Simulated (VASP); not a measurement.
**LiBr in VASP: one cell, several levels of theory**

Aim: gap, levels, forces and stress of the known phase of LiBr with 2 atoms a cell, under -5.6 % shear in the xy plane at fixed geometry. Runs: PBE, r2SCAN. The results are then set beside those of the unnamed code for the same cell.

Code: VASP 6.6.1. PAW datasets, plane waves. Spin-unpolarised throughout; all numbers are computed.

**1. The cell**

The cell comes from an earlier relaxation with r2SCAN in another program, then strained, with the atoms relaxed again.

Space group Immm (No. 71), orthorhombic; conventional cell a = 3.766 Å, b = 3.983 Å, c = 5.479 Å, 20.54 Å³ an atom. Around Li lie 6 Br at 2.74 Å; around Br lie 6 Li at 2.74 Å.

Coordinates:

Space group Immm (No. 71). a = 3.766 Å, b = 3.983 Å, c = 5.479 Å, α = 90.00°, β = 90.00°, γ = 90.00°
```
atom  site  symmetry       x       y       z
  Li    2a       mmm  0.0000  0.0000  0.0000
  Br    2c       mmm  0.0000  0.0000  0.5000
```

**2. Single point with PBE**

Input file INCAR:

```
ENCUT = 520.000000
SIGMA = 0.020000
EDIFF = 1.00e-07
GGA = PE
PREC = Accurate
IBRION = -1
ISIF = 2
ISMEAR = -1
NBANDS = 12
NELM = 120
NSW = 0
LASPH = .TRUE.
LCHARG = .TRUE.
LELF = .TRUE.
LWAVE = .FALSE.
LREAL = .FALSE.
```

Input file KPOINTS:

```
KPOINTS created by Atomic Simulation Environment
0
Gamma
8 8 8
0 0 0
```

Input file KPOINTS_OPT:

```
special points
6
Reciprocal
0.0000000000 0.0000000000 0.0000000000 1
0.5000000000 0.0000000000 0.5000000000 1
0.6250000000 0.2500000000 0.6250000000 1
0.3750000000 0.3750000000 0.7500000000 1
0.5000000000 0.5000000000 0.5000000000 1
0.5000000000 0.2500000000 0.7500000000 1
```

Input file POSCAR:

```
Li Br
 1.0000000000000000
    -0.0767073603000000    2.7395485831999999    2.7395485831999999
     2.7395485831999999   -0.0767073603000000    2.7395485831999999
     2.6628412229000000    2.6628412229000000    0.0000000000000000
 Li  Br
   1   1
Cartesian
  0.0000000000000000  0.0000000000000000  0.0000000000000000
  2.6628412229000000  2.6628412229000000  2.7395485831999999
```

The run uses the recommended PBE PAW datasets (10 valence electrons a neutral cell).

Run with:

```bash
mpirun -np 1 vasp_std
```

Printed to the terminal (iteration lines stand in OSZICAR):

```text
POSCAR found type information on POSCAR LiBr
 POSCAR found :  2 types and       2 ions
 LDA part: xc-table for (Slater+PW92), standard interpolation
 POSCAR, INCAR and KPOINTS ok, starting setup
 FFT: planning ... GRIDC
 FFT: planning ... GRID_SOFT
 FFT: planning ... GRID
 WAVECAR not read
 entering main loop
 Start KPOINTS_OPT (optional k-point list driver)
k-point batch [1-6\6]
```

OSZICAR:

```text
N       E                     dE             d eps       ncg     rms          rms(c)
DAV:   1     0.397946547031E+02    0.39795E+02   -0.38683E+03  2280   0.751E+02
DAV:   2    -0.425083916018E+01   -0.44045E+02   -0.42444E+02  2884   0.134E+02
DAV:   3    -0.660390409498E+01   -0.23531E+01   -0.23474E+01  2964   0.321E+01
DAV:   4    -0.666254085721E+01   -0.58637E-01   -0.58610E-01  3076   0.492E+00
DAV:   5    -0.666319540979E+01   -0.65455E-03   -0.65455E-03  2940   0.486E-01    0.196E+00
DAV:   6    -0.663036049367E+01    0.32835E-01   -0.62061E-02  2816   0.117E+00    0.120E+00
DAV:   7    -0.663295531584E+01   -0.25948E-02   -0.39409E-02  3236   0.103E+00    0.435E-01
DAV:   8    -0.663526869172E+01   -0.23134E-02   -0.42572E-03  2748   0.412E-01    0.618E-02
DAV:   9    -0.663526363984E+01    0.50519E-05   -0.11008E-04  2736   0.734E-02    0.259E-02
DAV:  10    -0.663529137155E+01   -0.27732E-04   -0.52080E-05  2680   0.470E-02    0.147E-02
DAV:  11    -0.663529448683E+01   -0.31153E-05   -0.56901E-06  2884   0.139E-02    0.400E-03
DAV:  12    -0.663529459408E+01   -0.10725E-06   -0.28711E-07  2752   0.380E-03    0.225E-03
DAV:  13    -0.663529423631E+01    0.35777E-06   -0.10132E-07  1720   0.171E-03    0.282E-04
DAV:  14    -0.663529429222E+01   -0.55910E-07   -0.49707E-09  1368   0.547E-04
   1 F= -.66352943E+01 E0= -.66352943E+01  d E =-.191224E-10
       N       E                     dE             ncg
DAV:   1     0.113810417850E+04   -0.22417E+04      144
DAV:   2     0.856535652834E+03   -0.28157E+03      192
DAV:   3     0.841471267460E+03   -0.15064E+02      176
DAV:   4     0.841058750781E+03   -0.41252E+00      208
DAV:   5     0.841054917208E+03   -0.38336E-02      192
DAV:   6     0.841054826880E+03   -0.90327E-04      208
DAV:   7     0.841054824280E+03   -0.26004E-05      180
DAV:   8     0.841054824201E+03   -0.78759E-07      176
```

The lines after F= are the extra pass for the points of KPOINTS_OPT, at fixed density; their E is not a total energy.

Parts of OUTCAR:

```text
k-points           NKPTS =     95   k-points in BZ     NKDIM =     95   number of bands    NBANDS=     12

   NELECT =      10.0000    total number of electrons

   dimension x,y,z NGX =    30 NGY =   30 NGZ =   28
   dimension x,y,z NGXF=    60 NGYF=   60 NGZF=   56

  energy-cutoff  :      520.00
  volume of cell :       41.09
      direct lattice vectors                 reciprocal lattice vectors
    -0.076707360  2.739548583  2.739548583    -0.177540682  0.177540682  0.182511821
     2.739548583 -0.076707360  2.739548583     0.177540682 -0.177540682  0.182511821
     2.662841223  2.662841223  0.000000000     0.187769363  0.187769363 -0.182511821

 k-points in reciprocal lattice and weights: KPOINTS created by Atomic Simulation Env
   0.00000000  0.00000000  0.00000000       0.002
   0.12500000 -0.00000000  0.00000000       0.008
   0.25000000 -0.00000000  0.00000000       0.008
   0.37500000 -0.00000000  0.00000000       0.008
   0.50000000 -0.00000000  0.00000000       0.004
   0.12500000  0.12500000  0.00000000       0.004
   0.25000000  0.12500000  0.00000000       0.008
   0.37500000  0.12500000  0.00000000       0.008
[... 87 more k-points ...]

 E-fermi :   0.9708

 k-point     1 :       0.0000    0.0000    0.0000
  band No.  band energies     occupation
      1     -43.9894      2.00000
      2     -13.0698      2.00000
      3       0.2370      2.00000
      4       0.3964      2.00000
      5       0.5920      2.00000
      6       5.3943      0.00000
      7      10.4885      0.00000
      8      10.9339      0.00000
      9      11.3726      0.00000
     10      12.6529      0.00000
     11      12.6565      0.00000
     12      12.7976      0.00000

 k-point     2 :       0.1250   -0.0000    0.0000
  band No.  band energies     occupation
      1     -43.9892      2.00000
      2     -13.0095      2.00000
      3      -0.2898      2.00000
      4       0.3171      2.00000
      5       0.5468      2.00000
      6       5.9216      0.00000
      7       9.9876      0.00000
      8      10.6826      0.00000
      9      11.0452      0.00000
     10      11.7693      0.00000
     11      12.1714      0.00000
     12      13.1142      0.00000

 k-point     3 :       0.2500   -0.0000    0.0000
  band No.  band energies     occupation
      1     -43.9888      2.00000
      2     -12.8568      2.00000
      3      -1.3635      2.00000
      4       0.2453      2.00000
      5       0.4430      2.00000
      6       6.4460      0.00000
      7       9.6047      0.00000
      8       9.9075      0.00000
      9      10.0589      0.00000
     10      12.5648      0.00000
     11      13.1712      0.00000
     12      13.5671      0.00000

 k-point     4 :       0.3750   -0.0000    0.0000
  band No.  band energies     occupation
      1     -43.9885      2.00000
      2     -12.6931      2.00000
      3      -2.2294      2.00000
      4       0.1842      2.00000
      5       0.3462      2.00000
      6       6.2830      0.00000
      7       8.8166      0.00000
      8       9.1371      0.00000
      9      11.3018      0.00000
     10      13.9768      0.00000
     11      14.2931      0.00000
     12      14.8971      0.00000

 k-point     5 :       0.5000   -0.0000    0.0000
  band No.  band energies     occupation
      1     -43.9884      2.00000
      2     -12.6215      2.00000
      3      -2.5534      2.00000
      4       0.1606      2.00000
      5       0.3079      2.00000
      6       6.1444      0.00000
      7       8.5413      0.00000
      8       8.8744      0.00000
      9      12.1001      0.00000
     10      14.6128      0.00000
     11      15.4684      0.00000
     12      16.4699      0.00000

 k-point     6 :       0.1250    0.1250    0.0000
  band No.  band energies     occupation
      1     -43.9892      2.00000
      2     -12.9826      2.00000
      3      -0.1448      2.00000
      4       0.0234      2.00000
      5       0.4113      2.00000
      6       6.1993      0.00000
      7       9.9218      0.00000
      8      10.2597      0.00000
      9      10.6963      0.00000
     10      11.2926      0.00000
     11      13.4595      0.00000
     12      13.8559      0.00000

 k-point     7 :       0.2500    0.1250    0.0000
  band No.  band energies     occupation
      1     -43.9888      2.00000
      2     -12.8542      2.00000
      3      -1.0754      2.00000
      4       0.0191      2.00000
      5       0.2487      2.00000
      6       6.9550      0.00000
      7       9.0973      0.00000
      8       9.4059      0.00000
      9      10.8145      0.00000
     10      11.4972      0.00000
     11      14.0313      0.00000
     12      14.2013      0.00000

 k-point     8 :       0.3750    0.1250    0.0000
  band No.  band energies     occupation
      1     -43.9885      2.00000
      2     -12.6901      2.00000
      3      -1.9816      2.00000
      4      -0.1034      2.00000
      5       0.1529      2.00000
      6       7.0213      0.00000
      7       8.5277      0.00000
      8       9.9282      0.00000
      9      10.0140      0.00000
     10      12.7815      0.00000
     11      15.0769      0.00000
     12      15.5388      0.00000

 k-point     9 :       0.5000    0.1250    0.0000
  band No.  band energies     occupation
      1     -43.9883      2.00000
      2     -12.5892      2.00000
      3      -2.4394      2.00000
      4      -0.2837      2.00000
      5       0.1719      2.00000
      6       6.8240      0.00000
      7       8.3879      0.00000
      8       9.3261      0.00000
      9      11.3633      0.00000
     10      13.7331      0.00000
     11      15.9724      0.00000
     12      16.5476      0.00000

 k-point    10 :      -0.3750    0.1250    0.0000
  band No.  band energies     occupation
      1     -43.9883      2.00000
      2     -12.6212      2.00000
      3      -2.2970      2.00000
      4      -0.3963      2.00000
      5       0.2949      2.00000
      6       6.8613      0.00000
      7       8.7048      0.00000
      8       9.1672      0.00000
      9      11.3660      0.00000
     10      14.6084      0.00000
     11      14.6451      0.00000
     12      15.4492      0.00000

[... the tables of k-points 11 to 95 left out ...]

  Total        0.1319328      0.1319328      0.0989785      0.2874433      0.0000000      0.0000000
  in kB        5.1444282      5.1444282      3.8594466     11.2082127      0.0000000      0.0000000
  external PRESSURE =       4.7161010 kB  Pullay stress =       0.0000000 kB

 POSITION                                       TOTAL-FORCE (eV/Angst)
 -----------------------------------------------------------------------------------
      0.00000      0.00000      0.00000        -0.000000     -0.000000      0.000000
      2.66284      2.66284      2.73955         0.000000      0.000000     -0.000000
 -----------------------------------------------------------------------------------
    total drift:                               -0.000000     -0.000000      0.000000

  FREE ENERGIE OF THE ION-ELECTRON SYSTEM (eV)
  ---------------------------------------------------
  free  energy   TOTEN  =        -6.6352942922 eV

  energy  without entropy=       -6.6352942922  energy(sigma->0) =       -6.63529429
```

Hardware: 1 MPI rank of Intel Xeon Platinum 8488C, shared host.

The levels at the points of KPOINTS_OPT are read from vasprun.xml.

Levels at the named points, in eV from the top of band v (v: the last filled band by count, c: the next):

```
point    v−1      v     c   c+1
    Γ  -0.20   0.00  4.80  9.90
    X  -1.35  -1.34  6.09  6.91
    U  -2.06  -1.06  6.47  8.56
    K  -1.97  -1.27  6.24  8.96
    L  -0.59  -0.48  5.32  7.60
    W  -2.37  -1.34  7.82  8.32
```

Gap with PBE: 4.80 eV, direct (Γ). Pressure: 0.47 GPa; the forces vanish within 0.01 eV/Å.

Axes a, b and c in the maps are those of this run's conventional cell (a, b, c = 3.766, 3.983, 5.479 Å).

Density in a lattice plane of the grid's cell (edges 3.77 and 5.48 Å, at 0.000 of the third edge), which holds Li and Br.

Ten even steps from ' ' (-0.71 e/Å³) to '@' (10.44 e/Å³):
```
++--..                      ..--
....                          ..
                                
                                
                                
....                          ..
........                  ......
..........              ........
  ........              ........
    ......              ......  
  ........              ........
..........              ........
........                  ......
....                          ..
                                
                                
                                
....                          ..
++--..                      ..--
@@**::                      ::**
```
Columns run along the first of these edges and rows up along the second, over one cell in 16 and 20 even steps from the bottom left corner. Atoms in the plane (fractional): Li at (0.00, 0.00), Br at (0.00, 0.50).

ELF in the same plane.

Ten even steps from '0' (0.01) to '9' (1.00):
```
9830000000000038
3100000000000001
0000000000000000
3221000000000122
7764210000012467
8887531000135788
8888752000257888
8888874101478888
5688875101578886
3578875101578875
5688875101578886
8888874101478888
8888752000257888
8887531000135788
7764210000012467
3221000000000122
0000000000000000
3100000000000001
9830000000000038
9960000000000069
```
Columns run along the first of these edges and rows up along the second, over one cell in 16 and 20 even steps from the bottom left corner. Atoms in the plane (fractional): Li at (0.00, 0.00), Br at (0.00, 0.50).

Both are smooth fields of the valence electrons: close to the nuclei they are not physical.

Maxima of ELF outside the ion cores: 0.88 in the shell around Br, 0.8 Å from Br.

(Continued in part 2 of 2.)

Wall times with 2 atoms in the input: PBE single point, 49 s; r2SCAN single point, 3.4 min. They ran on one MPI rank of Intel Xeon Platinum 8488C. Each time covers all that its run computed. The machines were shared, so the times are rough.
